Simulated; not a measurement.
**In5AgS8 — electrostatic potentials at the S nuclei**

Cell: a Materials Project structure (computed, not necessarily an observed phase).

```cif
data_In5AgS8
_symmetry_space_group_name_H-M 'F-43m'
_symmetry_Int_Tables_number 216
_cell_length_a 10.8840
_cell_length_b 10.8840
_cell_length_c 10.8840
_cell_angle_alpha 90.000
_cell_angle_beta 90.000
_cell_angle_gamma 90.000
loop_
_atom_site_label
_atom_site_type_symbol
_atom_site_symmetry_multiplicity
_atom_site_Wyckoff_symbol
_atom_site_fract_x
_atom_site_fract_y
_atom_site_fract_z
In1 In 4 a 0.0000 0.0000 0.0000
In2 In 16 e 0.3810 0.3810 0.6190
Ag Ag 4 c 0.7500 0.2500 0.7500
S7 S 16 e 0.3823 0.6177 0.6177
S11 S 16 e 0.1339 0.6339 0.3661
```

One atom of each set is listed; the run and its k-mesh use a cell of 14 atoms with edges of 7.70, 7.70, 7.70 Å.

Level of theory: DFT, r2SCAN, plane waves and PAW, scalar-relativistic, 500 eV cutoff, Γ-centred 5×5×5 k-points, Fermi–Dirac smearing 0.05 eV.

The potential at a nucleus is that of all electrons and the other nuclei. A higher potential binds the core electrons more strongly, so differences between sites of one element are the initial-state part of core-level shifts.

Problem. Rank the S sites by the potential at the nucleus, lowest first, and give each against the lowest.
A. S7: 1 Ag at 2.49 Å, 3 In at 2.58 Å
B. S11: 4 In at 2.52–2.70 Å

Solution. A (0.00 V), B (0.53 V).

Cost: the run behind this (14 atoms in its input) took 62 s of wall time on one thread of Arm Neoverse V2. The command was `dft run input.yaml --threads 1 --pin off --max-ram 2560MiB --backend cpu --events-out ev --progress --plain --runs-dir out`. The host was shared, and the program was a development build.
